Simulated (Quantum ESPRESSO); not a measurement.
A calculation with Quantum ESPRESSO 7.5 of MgCd (native input, structure typed inline):

The input pw.in:

```
&CONTROL
  calculation = 'scf'
  prefix = 'pwscf'
  outdir = './tmp'
  pseudo_dir = './pseudo'
  tprnfor = .true.
  tstress = .true.
  disk_io = 'nowf'
/
&SYSTEM
  ibrav = 0
  nat = 2
  ntyp = 2
  ecutwfc = 60
  ecutrho = 480
  nbnd = 13
  occupations = 'smearing'
  smearing = 'fd'
  degauss = 0.00367493
/
&ELECTRONS
  conv_thr = 4d-10
  electron_maxstep = 120
  mixing_beta = 0.5
/
ATOMIC_SPECIES
Cd   112.4140 Cd.pbe-dn-rrkjus_psl.0.3.1.UPF
Mg    24.3050 Mg.pbe-n-kjpaw_psl.0.3.0.UPF
CELL_PARAMETERS angstrom
   0.0000000000    2.9679080000    2.9679080000
   2.9679080000    0.0000000000    2.9679080000
   2.9679080000    2.9679080000    0.0000000000
ATOMIC_POSITIONS crystal
Cd     0.0000000000    0.0000000000    0.0000000000
Mg     0.5000000000    0.5000000000    0.5000000000
K_POINTS automatic
8 8 8 0 0 0
```

Potentials or basis: SSSP 1.3 efficiency PBE.

The run is started by

```bash
$ OMP_NUM_THREADS=1 pw.x -in pw.in > pw.out
```

The cell comes from a database or a generator and needn't be the stable form of this composition.

Problem. Write the same calculation in another form: ASE script, structure from a POSCAR.

Solution. As run:

File run.py:

```python
import numpy as np
from ase.calculators.espresso import Espresso, EspressoProfile
from ase.io import read

atoms = read('POSCAR')

input_data = {
    'control': {'calculation': 'scf', 'prefix': 'pwscf', 'outdir': './tmp', 'tprnfor': True, 'tstress': True, 'disk_io': 'nowf'},
    'system': {'ecutwfc': 60.0, 'ecutrho': 480.0, 'nbnd': 13, 'occupations': 'smearing', 'smearing': 'fd', 'degauss': 0.00367493},
    'electrons': {'conv_thr': 4e-10, 'electron_maxstep': 120, 'mixing_beta': 0.5},
}
pseudopotentials = {'Cd': 'Cd.pbe-dn-rrkjus_psl.0.3.1.UPF', 'Mg': 'Mg.pbe-n-kjpaw_psl.0.3.0.UPF'}
profile = EspressoProfile(command='pw.x', pseudo_dir='pseudo')
dft = Espresso(profile=profile, input_data=input_data, pseudopotentials=pseudopotentials, kpts=(8, 8, 8), koffset=(0, 0, 0))
atoms.calc = dft

print(f'energy {atoms.get_potential_energy():.8f} eV')
print('forces (eV/A)')
print(np.round(atoms.get_forces(), 6))
print('stress (eV/A^3, Voigt)')
print(np.round(atoms.get_stress(), 8))
print(f'Fermi level {dft.get_fermi_level():.4f} eV')
```

POSCAR

```
MgCd
1.0
    0.0000000000      2.9679080000      2.9679080000
    2.9679080000      0.0000000000      2.9679080000
    2.9679080000      2.9679080000      0.0000000000
Cd Mg
1 1
Direct
    0.0000000000      0.0000000000      0.0000000000
    0.5000000000      0.5000000000      0.5000000000
```

Potentials or basis: SSSP 1.3 efficiency PBE.

The run is started by

```console
$ OMP_NUM_THREADS=1 python run.py
```

Both were run:

|  | native input, structure typed inline | ASE script, structure from a POSCAR |
| --- | --- | --- |
| Pressure | -0.4 GPa | -0.4 GPa |
| Band gap on the k mesh | none (metal or under the smearing width) | none (metal or under the smearing width) |

Keys that steer only the numerical path or the files written may differ.

Two timed runs behind this (PBE single point; inputs of 2 atoms) took 21 s of wall time each, on one thread of Intel Xeon Platinum 8488C (Sapphire Rapids). The hosts were shared, so the times are rough.
